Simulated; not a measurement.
## AsH6NO4 — As-75 nuclear quadrupole resonance

Cell: a computed structure from the Materials Project (it need not be an observed phase), atoms as given.

```cif
data_AsH6NO4
_symmetry_space_group_name_H-M 'I-42d'
_symmetry_Int_Tables_number 122
_cell_length_a 8.0428
_cell_length_b 8.0428
_cell_length_c 7.0335
_cell_angle_alpha 90.000
_cell_angle_beta 90.000
_cell_angle_gamma 90.000
loop_
_atom_site_label
_atom_site_type_symbol
_atom_site_symmetry_multiplicity
_atom_site_Wyckoff_symbol
_atom_site_fract_x
_atom_site_fract_y
_atom_site_fract_z
H1 H 16 e 0.4058 0.9593 0.3382
H9 H 8 d 0.3595 0.7500 0.6250
As As 4 a 0.0000 0.5000 0.2500
N N 4 b 0.5000 0.0000 0.2500
O O 16 e 0.3547 0.9004 0.6084
```

One atom of each set is listed; the run and its k-mesh use a cell of 24 atoms with edges of 6.69, 6.69, 6.69 Å.

All values are calculated (DFT, PBE, plane waves and PAW, scalar-relativistic, 420 eV cutoff, Γ-centred 5×5×5 k-points, Fermi–Dirac smearing 0.02 eV), not measured.

As-75: I = 3/2, Q = 311.0 mb (year-2017 value). Static lattice, zero field.

Q: Predict the zero-field As-75 lines of each site.

A: For I = 3/2 there is one line, ν = (|C_Q|/2)(1 + η²/3)^½.

```
site  atoms  V_zz (10²¹ V/m²)  C_Q (MHz)     η  line frequencies (MHz)
  As      2              0.74       5.56  0.00                    2.78
```

An axis of threefold or higher order runs through As, so V_zz lies along it and η is zero.

The largest force is 0.4 eV/Å, so the atoms aren't at the calculated equilibrium and relaxing them would move these values.

Hardware: 1 thread of Intel Xeon Platinum 8375C CPU @ 2.90GHz (Ice Lake) (x86_64; 16 cores open to the job, memory cap 2.5 GiB, no GPU), a shared host with a load of 0.9 a core. Wall time 51 s, CPU time 51 s, peak memory 0.63 GiB.
